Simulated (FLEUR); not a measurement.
An input for FLEUR MaX-R8.1 (later development tree) (HfTe2):

Contents of inp.xml:

```xml
<?xml version="1.0" encoding="UTF-8" standalone="no"?>
<fleurInput fleurInputVersion="0.39">
   <comment>
      HfTe2                                                                                               
   </comment>
   <calculationSetup>
      <cutoffs Kmax="4.5" Gmax="22.5" GmaxXC="22.5" numbands="0"/>
      <scfLoop itmax="50" minDistance="0.00001" maxIterBroyd="15" imix="straight" alpha="0.9" precondParam="0.0" spinf="2.0" sdNocoIR="T"/>
      <coreElectrons ctail="T" frcor="F" kcrel="0" coretail_lmax="0"/>
      <xcFunctional name="rpbe" relativisticCorrections="F"/>
      <magnetism jspins="1"/>
      <soc l_soc="F" theta="0.0" phi="0.0" spav="F"/>
      <expertModes spex="0" secvar="F"/>
      <geometryOptimization l_f="F" forcealpha="1.0" forcemix="BFGS" epsdisp="0.00001" epsforce="0.00001"/>
      <ldaU l_linMix="F" mixParam="0.05" spinf="1.0"/>
   </calculationSetup>
   <cell>
      <bzIntegration valenceElectrons="70.0" mode="hist" fermiSmearingEnergy="0.00183747">
         <kPointListSelection listName="default-1"/>
         <!-- k-points included here -->
         <xi:include xmlns:xi="http://www.w3.org/2001/XInclude" href="kpts.xml"> </xi:include>
      </bzIntegration>
      <!-- symmetry operations included here -->
      <xi:include xmlns:xi="http://www.w3.org/2001/XInclude" href="sym.xml"> </xi:include>
      <bulkLattice scale="1.0">
         <bravaisMatrix>
            <row-1>    7.5445428676583282     0.0000000000000000     0.0000000000000000</row-1>
            <row-2>   -3.7722714339236507     6.5337657833995895     0.0000000000000000</row-2>
            <row-3>    0.0000000000000000     0.0000000000000000    13.2892395307498532</row-3>
         </bravaisMatrix>
      </bulkLattice>
   </cell>
   <atomSpecies>
      <species name="Hafnium (Hf)" element="Hf" atomicNumber="72">
         <mtSphere radius="2.66" gridPoints="879" logIncrement="0.015"/>
         <atomicCutoffs lmax="10" lnonsphr="8"/>
         <electronConfig flipSpins="F">
            <coreConfig>(1s1/2) (2s1/2) (2p1/2) (2p3/2) (3s1/2) (3p1/2) (3p3/2) (4s1/2) (3d3/2) (3d5/2) (4p1/2) (4p3/2) (4d3/2) (4d5/2)</coreConfig>
            <valenceConfig>(5s1/2) (5p1/2) (5p3/2) (6s1/2) (4f5/2) (4f7/2) (5d3/2) (5d5/2)</valenceConfig>
            <stateOccupation state="(5d3/2)" spinUp="0.400000" spinDown="0.400000"/>
            <stateOccupation state="(5d5/2)" spinUp="0.600000" spinDown="0.600000"/>
         </electronConfig>
         <energyParameters s="6" p="6" d="5" f="4"/>
         <lo type="SCLO" l="0" n="5" eDeriv="0"/>
         <lo type="SCLO" l="1" n="5" eDeriv="0"/>
         <lo type="SCLO" l="2" n="5" eDeriv="2"/>
         <lo type="SCLO" l="3" n="4" eDeriv="2"/>
      </species>
      <species name="Tellurium (Te)" element="Te" atomicNumber="52">
         <mtSphere radius="2.33" gridPoints="771" logIncrement="0.017"/>
         <atomicCutoffs lmax="9" lnonsphr="7"/>
         <electronConfig flipSpins="F">
            <coreConfig>(1s1/2) (2s1/2) (2p1/2) (2p3/2) (3s1/2) (3p1/2) (3p3/2) (4s1/2) (3d3/2) (3d5/2)</coreConfig>
            <valenceConfig>(4p1/2) (4p3/2) (5s1/2) (4d3/2) (4d5/2) (5p1/2) (5p3/2)</valenceConfig>
            <stateOccupation state="(5p1/2)" spinUp="0.666667" spinDown="0.666667"/>
            <stateOccupation state="(5p3/2)" spinUp="1.333333" spinDown="1.333333"/>
         </electronConfig>
         <energyParameters s="5" p="5" d="5" f="4"/>
         <lo type="SCLO" l="1" n="4" eDeriv="0"/>
         <lo type="SCLO" l="1" n="4" eDeriv="1"/>
         <lo type="SCLO" l="2" n="4" eDeriv="0"/>
         <lo type="SCLO" l="2" n="4" eDeriv="1"/>
         <lo type="SCLO" l="0" n="5" eDeriv="2"/>
         <lo type="SCLO" l="3" n="4" eDeriv="2"/>
      </species>
   </atomSpecies>
   <atomGroups>
      <atomGroup species="Hafnium (Hf)">
         <relPos label="                   1">.0000000000 .0000000000 .0000000000</relPos>
         <force calculate="T" relaxXYZ="TTT"/>
      </atomGroup>
      <atomGroup species="Tellurium (Te)">
         <relPos label="                   2">-1.000/3.000 1.000/3.000 -.2473006500</relPos>
         <relPos label="                   3">1.000/3.000 -1.000/3.000 .2473006500</relPos>
         <force calculate="T" relaxXYZ="TTT"/>
      </atomGroup>
   </atomGroups>
   <output dos="F" band="F" slice="F">
      <checks vchk="F" cdinf="F"/>
      <bandDOS minEnergy="-.5*Htr" maxEnergy="0.5*Htr" sigma="0.015" storeEVData="T"/>
      <vacuumDOS vacdos="F" integ="F" star="F" nstars="0" locx1="0.0" locy1="0.0" locx2="0.0" locy2="0.0" nstm="0" tworkf="0.0"/>
      <unfoldingBand unfoldBand="F" supercellX="1" supercellY="1" supercellZ="1"/>
      <plotting iplot="0" polar="F">
         <plot TwoD="T" vec1="  1.0  0.0  0.0" vec2="  0.0  1.0  0.0" vec3="  0.0  0.0  1.0" zero="  0.0  0.0  0.0" file="plot"/>
      </plotting>
      <chargeDensitySlicing numkpt="0" minEigenval="0.0" maxEigenval="0.0" nnne="0" pallst="F"/>
      <specialOutput eonly="F"/>
      <moessbauerParams electricFieldGradient="T" isomerShift="T" coreHyperfine="T" valenceHyperfine="T"/>
      <magneticCircularDichroism mcd="F" energyLo="-10.0" energyUp="0.0"/>
   </output>
  <!-- We include the file relax.xml here to enable relaxations (see documentation) -->
  <xi:include xmlns:xi="http://www.w3.org/2001/XInclude" href="relax.xml"> <xi:fallback/> </xi:include>
</fleurInput>
```

File crystal.txt:

```
HfTe2
&input cartesian=F /
3.9924001523  0.0000000000  0.0000000000
-1.9962000762  3.4575199540  0.0000000000
0.0000000000  0.0000000000  7.0323627100
1.8897261246
1.0 1.0 1.0

3
72 0.0000000000  0.0000000000  0.0000000000
52 0.6666666667  0.3333333333  0.7526993500
52 0.3333333333  0.6666666667  0.2473006500

&kpt div1=8 div2=8 div3=4 gamma=T /
```

Potentials or basis: all-electron, FLAPW.

Run with:

```bash
$ inpgen -f crystal.txt -profile moderate
$ # inp.xml edited to the form shown
$ fleur_MPI
```

Task: What does the program do with it?

Result: The run stopped without a result. It printed:

Output:

```text
Welcome to FLEUR        (www.flapw.de)
      MaX-Release 8.1          (www.max-centre.eu)

 ========== k-point set info ==========
 Selected k-point list: default-1
 k-point list type: mesh
 8 x 8 x 4
 Number of k points: 35

 ------------Calculation Setup---------------------------
[... 12 lines left out ...]
 Iteration:     4   Distance:      77.87402810 me/bohr^3
 Iteration:     5   Distance:     448.06408636 me/bohr^3
 Iteration:     6   Distance:     936.62479990 me/bohr^3
**************FLEUR-Error*****************
Error message: differ 2: problems with solving dirac equation
Error occurred in subroutine: differ
Hint: The n=6 l=0 state of an atom with Z=72 seems to be above the reasonable energy range.
Error from PE:0/1
*****************************************
 Last known location:
 Last timer:Updating energy parameters
 Timerstack:
 Timer:eigen
 Timer:H generation and diagonalization (total)
 Timer:Iteration
 Timer:Total Run
 *****************************************
--------------------------------------------------------------------------
MPI_ABORT was invoked on rank 0 in communicator MPI_COMM_WORLD
  Errorcode: 1

NOTE: invoking MPI_ABORT causes Open MPI to kill all MPI processes.
You may or may not see output from other processes, depending on
exactly when Open MPI kills them.
--------------------------------------------------------------------------
```

Time and hardware: the revPBE single point behind this (3 atoms in its input) lasted 95 s of wall time on one thread of Intel Xeon Platinum 8488C (Sapphire Rapids). Launch command: `inpgen -f crystal.txt -profile moderate; fleur_MPI`. The host was shared with other jobs, which can slow a run.
